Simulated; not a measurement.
**SrTe: frozen-core PAW against all-electron methods**

```
Sr Te
1.0
     4.08792    0.00000    0.00000
     0.00000    4.08792    0.00000
     0.00000    0.00000    4.08792
Sr Te
1 1
Direct
  0.00000 0.00000 0.00000
  0.50000 0.50000 0.50000
```

Atom numbers follow the list: Sr1, Te2.

The cell is the one relaxed in the Materials Project (mp-10653), not relaxed further here; entries there can be hypothetical.

No spin–orbit coupling, which matters for the heavy atoms here.

Levels of theory: DFT, r2SCAN, PAW with the program's default frozen-core files, scalar-relativistic; DFT, r2SCAN, all-electron PAW with datasets made for the crystal, scalar-relativistic; DFT, r2SCAN, all-electron LAPW, scalar-relativistic.

For PAW: a Γ-centred 6×6×6 k mesh, Fermi–Dirac smearing of 0.01 eV, cutoff 500 eV, no spin polarisation; the PAW files were made with PBE, and the program remakes their frozen cores for this functional. The crystal-made all-electron datasets (AE datasets) take a cutoff of 240 eV at this cell. LAPW targets a basis error of 0.5 meV/atom. The runs share mesh, smearing and spin set-up. Plane-wave (PAW) pressures include the program's estimate of the Pulay term.

Stress and pressure are positive in compression.

Levels count from the top of the valence band.

```tsv
quantity	PAW	AE datasets	LAPW
pressure (GPa)	-0.26	-0.26	-0.26
band gap (eV)	0.918	0.918	0.918
highest filled level at Γ (eV)	-0.736	-0.736	-0.736
lowest empty level at Γ (eV)	1.329	1.329	1.329
highest filled level at X (eV)	-0.934	-0.934	-0.934
lowest empty level at X (eV)	2.299	2.299	2.299
```

Run times: 3 timed runs behind this (inputs of 2 atoms) took 12 to 16 s of wall time each, on one thread (processor not recorded). The program was a development build.
